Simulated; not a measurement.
BaAs2Rh2:

```
Ba Rh As
1.0
    -2.03061    2.03061    6.53015
     2.03061   -2.03061    6.53015
     2.03061    2.03061   -6.53015
Ba Rh As
1 2 2
Direct
  0.00000 0.00000 0.00000
  0.25000 0.75000 0.50000
  0.75000 0.25000 0.50000
  0.64524 0.64524 0.00000
  0.35476 0.35476 0.00000
```

The cell is a database's computed one.

```yaml
Program: an electronic-structure code
Task: relaxation of cell and atoms
Functional: revPBE
Potentials_or_basis: built-in PAW
Cutoff: "420 eV (not typed: the program's choice for these potentials)"
k_mesh: 9 × 9 × 9
Occupations: fermi-dirac, width 0.05 eV
Spin: no spin polarisation
```

At the start: volume 21.54 Å³/atom.

Q: How do energy, volume and symmetry change on relaxing?

A: It ends after 5 steps and the volume is 22.12 Å³/atom (+2.7 %); space group I4/mmm (No. 139, to 0.05 Å).

The path:
| step | energy change (eV) | largest force (eV/Å) | volume (Å³) |
| --- | --- | --- | --- |
| 1 | 0.0000 | 0.4621 | 107.71 |
| 2 | -0.0337 | 0.0017 | 111.35 |
| 3 | -0.0349 | 0.0134 | 110.61 |
| 4 | -0.0349 | 0.0009 | 110.62 |
| 5 | -0.0357 | 0.0011 | 110.62 |

Final structure:
```cif
data_structure
_symmetry_space_group_name_H-M 'P 1'
_symmetry_Int_Tables_number 1
_cell_length_a 7.1588
_cell_length_b 7.1588
_cell_length_c 7.1588
_cell_angle_alpha 146.618
_cell_angle_beta 146.618
_cell_angle_gamma 47.929
_cell_volume 110.62
loop_
_atom_site_label
_atom_site_type_symbol
_atom_site_fract_x
_atom_site_fract_y
_atom_site_fract_z
_atom_site_occupancy
Ba1 Ba 0.00000 0.00000 0.00000 1
Rh1 Rh 0.25000 0.75000 0.50000 1
Rh2 Rh 0.75000 0.25000 0.50000 1
As1 As 0.64437 0.64437 0.00000 1
As2 As 0.35563 0.35563 0.00000 1
```

Caveat: the plane-wave basis is chosen anew once the cell has moved, so the energies of steps on either side of that aren't comparable; the PAW data sets come from PBE, with cores solved anew for the run's functional, which leaves a small shift of forces and pressure.

The revPBE cell relaxation behind this (5 atoms in its input) took 17 s of wall time on 2 threads of AMD EPYC 9R45 (Zen 5), with a peak memory of 0.67 GiB. The command was `dft run input.yaml --threads 2 --pin off --max-ram 5632MiB --backend cpu --events-out ev --progress --plain --runs-dir out`. The host was shared with other jobs. The program was a development build.
